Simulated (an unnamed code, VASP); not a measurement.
## AlP in VASP and in the unnamed code

```
Al P
1.0
     3.86348    0.00000    0.00000
    -1.93174    3.34587    0.00000
     0.00000    0.00000    6.34144
Al P
2 2
Direct
  0.33333 0.66667 0.00007
  0.66667 0.33333 0.50007
  0.33333 0.66667 0.37493
  0.66667 0.33333 0.87493
```

Measurements of this composition are mostly on another form, of space group No. 216.

Alike in both runs: task single point; functional LDA; k mesh 9 × 9 × 4; occupations gaussian, width 0.05 eV; no spin polarisation.

```csv
,VASP,unnamed code
version,VASP 6.6.1,unnamed code
potentials or method,"VASP PAW LDA potentials, release 64 (Al, P)","scalar-relativistic, plane waves, PAW"
plane-wave cutoff (eV),520,420
valence electrons in the cell,16,16
```

|  | VASP | unnamed code | unnamed code less VASP |
| --- | --- | --- | --- |
| gap on the k mesh at the Fermi level (eV) | 1.84 | 1.84 | +0.003 |
| least direct gap on the mesh (eV) | 2.26 | 2.26 | -0.003 |
| pressure (GPa) | -1.8 | -1.9 | -0.04 |

Caveats: an odd mesh through Γ misses points on the zone boundary, where band edges often lie. Expect the measured gap to be larger: semilocal functionals such as LDA lack the derivative discontinuity.
